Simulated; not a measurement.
Input and command of a calculation (plane waves; scalar-relativistic PAW potentials unless the input names others):

```yaml
crystal:
  lattice:
    - [1.5420583686, -5.0839246597, 0.0]
    - [1.5420583686, 5.0839246597, 0.0]
    - [0.0, 0.0, 7.1852665042]
  atoms:
    - { symbol: Na, position: [0.2483991549, 0.7516008451, 0.25] }
    - { symbol: Na, position: [0.7516008451, 0.2483991549, 0.75] }
    - { symbol: Ir, position: [0.5, 0.5, 0.5], spin: 0.12 }
    - { symbol: Ir, position: [0.5, 0.5, 0.0], spin: 0.12 }
    - { symbol: O, position: [0.5725823636, 0.4274176364, 0.25] }
    - { symbol: O, position: [0.4274176364, 0.5725823636, 0.75] }
    - { symbol: O, position: [0.884375059, 0.115624941, 0.4425417189] }
    - { symbol: O, position: [0.115624941, 0.884375059, 0.5574582811] }
    - { symbol: O, position: [0.884375059, 0.115624941, 0.0574582811] }
    - { symbol: O, position: [0.115624941, 0.884375059, 0.9425417189] }
basis:
  ecutwfc: "120 eV"
kpoints:
  mp_grid: { grid: [10, 10, 4] }
hamiltonian:
  xc: pbe
  dispersion: d3bj
scf:
  occupations: { method: gaussian, width: 0.1 }
  max_iter: 50
output:
  forces: true
  eigenvalues: true
  stress: true
magnetization:
  spin_polarized: true
```

```bash
dft run input.yaml --threads 2 --pin off --max-ram 5120MiB --backend cpu --events-out ev --progress --plain --runs-dir out
```

Abridged log:
```
Basis set: ecut = 120 eV, 339 PW (Γ), exchange–correlation on 40×40×54 points (8 copies of the dense FFT grid, shifted against one another)
Bands: 55, of which v1, the nominal top of the filled ones, is band 44 counted from 1 (43 counted from 0)
Symmetry: 8 space group operations
k-points: 93 of 400
SCF iter   1: F=—  HF=-29852.460300 eV  |F-HF|=—  |Δ(HF+E_count)|=         —  Δρ=2.79e-1 (↑2.79e-1 ↓2.77e-1) dr2=2.24e2  dr2_m=7.54e-3  M=0.020 μB ∫|m|=0.025 μB  β_m=0.30  ethr=3.10e-3  ⟨swp⟩=5.9  Hψ=35794  notcnv=0  defer=69
Mixer restart at iter 1: flushing history
spin=Collinear: Kerker preconditioning applied to the charge; magnetization (m = ρ↑ − ρ↓) channel mixes plain (no charge-response kernel on spin).
SCF iter   2: F=—  HF=-29780.396894 eV  |F-HF|=—  |Δ(HF+E_count)|=    7.21e1  Δρ=2.02e-1 (↑2.02e-1 ↓2.01e-1) dr2=1.22e2  dr2_m=3.11e-3  M=0.043 μB ∫|m|=0.044 μB  β_m=0.65  ethr=3.10e-3  ⟨swp⟩=2.8  Hψ=21742  notcnv=0  defer=722
SCF iter   3: F=—  HF=-29704.326856 eV  |F-HF|=—  |Δ(HF+E_count)|=    7.61e1  Δρ=2.08e-2 (↑2.08e-2 ↓2.04e-2) dr2=2.42e0  dr2_m=3.96e-4  M=0.003 μB ∫|m|=0.005 μB  β_m=0.75  ethr=3.10e-3  ⟨swp⟩=4.0  Hψ=24878  notcnv=0  defer=782
SCF iter   4: F=—  HF=-29707.682653 eV  |F-HF|=—  |Δ(HF+E_count)|=    3.36e0  Δρ=1.10e-2 (↑1.10e-2 ↓1.10e-2) dr2=6.51e-1  dr2_m=1.89e-6  M=0.001 μB ∫|m|=0.001 μB  β_m=0.87  ethr=2.75e-3  ⟨swp⟩=2.1  Hψ=17214  notcnv=0  defer=846
SCF iter   5: F=—  HF=-29709.661959 eV  |F-HF|=—  |Δ(HF+E_count)|=    1.98e0  Δρ=1.01e-2 (↑9.95e-3 ↓1.01e-2) dr2=6.54e-1  dr2_m=2.34e-5  M=0.001 μB ∫|m|=0.002 μB  β_m=0.94  ethr=7.40e-4  ⟨swp⟩=2.1  Hψ=15422  notcnv=0  defer=846
SCF iter   6: F=—  HF=-29710.184783 eV  |F-HF|=—  |Δ(HF+E_count)|=   5.23e-1  Δρ=3.54e-3 (↑3.50e-3 ↓3.54e-3) dr2=7.62e-2  dr2_m=2.40e-6  M=0.001 μB ∫|m|=0.002 μB  β_m=0.88  ethr=7.40e-4  ⟨swp⟩=2.0  Hψ=17162  notcnv=0  defer=836
SCF iter   7: F=—  HF=-29710.172324 eV  |F-HF|=—  |Δ(HF+E_count)|=   1.25e-2  Δρ=8.69e-4 (↑8.66e-4 ↓8.69e-4) dr2=3.48e-3  dr2_m=1.85e-7  M=0.001 μB ∫|m|=0.001 μB  β_m=0.94  ethr=8.66e-5  ⟨swp⟩=2.0  Hψ=15519  notcnv=0  defer=836
SCF iter   8: F=—  HF=-29710.178979 eV  |F-HF|=—  |Δ(HF+E_count)|=   6.65e-3  Δρ=2.29e-4 (↑2.29e-4 ↓2.23e-4) dr2=2.86e-4  dr2_m=1.34e-7  M=0.000 μB ∫|m|=0.000 μB  β_m=0.97  ethr=3.95e-6  ⟨swp⟩=2.0  Hψ=15690  notcnv=0  defer=836
SCF iter   9: F=—  HF=-29710.179215 eV  |F-HF|=—  |Δ(HF+E_count)|=   2.36e-4  Δρ=4.79e-5 (↑4.76e-5 ↓4.79e-5) dr2=2.22e-5  dr2_m=4.25e-9  M=0.000 μB ∫|m|=0.000 μB  β_m=0.99  ethr=3.25e-7  ⟨swp⟩=2.0  Hψ=14377  notcnv=0  defer=836
SCF iter  10: F=—  HF=-29710.171150 eV  |F-HF|=—  |Δ(HF+E_count)|=   8.07e-3  Δρ=3.65e-5 (↑3.65e-5 ↓3.50e-5) dr2=1.30e-5  dr2_m=9.95e-10  M= 0.000 μB ∫|m|=0.000 μB  β_m=0.99  ethr=2.53e-8  ⟨swp⟩=2.0  Hψ=18142  notcnv=0  defer=836
SCF iter  11: F=—  HF=-29710.171150 eV  |F-HF|=—  |Δ(HF+E_count)|=   9.95e-7  Δρ=2.74e-5 (↑2.74e-5 ↓2.68e-5) dr2=6.93e-6  dr2_m=1.76e-10  M= 0.000 μB ∫|m|=0.000 μB  β_m=1.00  ethr=1.48e-8  ⟨swp⟩=1.0  Hψ=10230  notcnv=0  defer=836
SCF iter  12: F=—  HF=-29710.171154 eV  |F-HF|=—  |Δ(HF+E_count)|=   3.90e-6  Δρ=7.95e-6 (↑7.95e-6 ↓7.80e-6) dr2=6.01e-7  dr2_m=1.10e-11  M=0.000 μB ∫|m|=0.000 μB  β_m=1.00  ethr=7.88e-9  ⟨swp⟩=2.0  Hψ=14348  notcnv=0  defer=836
SCF iter  13: F=—  HF=-29710.171155 eV  |F-HF|=—  |Δ(HF+E_count)|=   4.03e-7  Δρ=8.29e-7 (↑8.23e-7 ↓8.29e-7) dr2=2.98e-9  dr2_m=3.49e-13  M=0.000 μB ∫|m|=0.000 μB  β_m=1.00  ethr=6.83e-10  ⟨swp⟩=2.0  Hψ=14504  notcnv=0  defer=836
SCF iter  14: F=-29710.171155 eV  HF=-29710.171155 eV  |F-HF|=2.40e-10  |Δ(HF+E_count)|=   2.09e-9  Δρ=3.56e-7 (↑3.55e-7 ↓3.56e-7) dr2=5.99e-10  dr2_m=7.84e-15  M=0.000 μB ∫|m|=0.000 μB  ethr=3.38e-12  ⟨swp⟩=8.1  Hψ=37949  notcnv=0
Error: refused after 14 iterations: one_centre_occupation = 2.07e0 (threshold 2.00e0); read on the Na atom at site 1 (counted from 0), in its partial waves of l = 1. The loop had accepted its state. The figure is how many electrons the atom's PAW partial-wave expansion lays in one spin orbital inside its sphere. Of a state that the partial waves describe, at an atom whose sphere does not reach far into another's, it is at most what a level can hold: about one, and more with the corrected tetrahedra; the threshold leaves room over one. Most likely the run has filled a ghost state, a level that  ...
```

What should be changed?

The fault is a cutoff far too low (basis.ecutwfc: 420 → "120 eV", the first being the value of the sound run). Setting it back cures it. The log, from which this was withheld above, says: «Warning: basis.ecutwfc = 120 eV is below the records' recommended 420 eV, and the density's cutoff is lower with it unless basis.ecutrho_ratio is high enough to keep the records' density cutoff: compare with a run at a higher cutoff» The SCF loop closed, but the program refused the state that it reached. A reference run on usual settings, whose relaxation ended at this geometry, converged, and the end of its own relaxation has pressure -0.03 GPa, largest force 0.004 eV/Å, no gap on the mesh.

The run took 13 s on 2 threads of Arm Neoverse V1, with other jobs on the host, peak memory 0.42 GiB.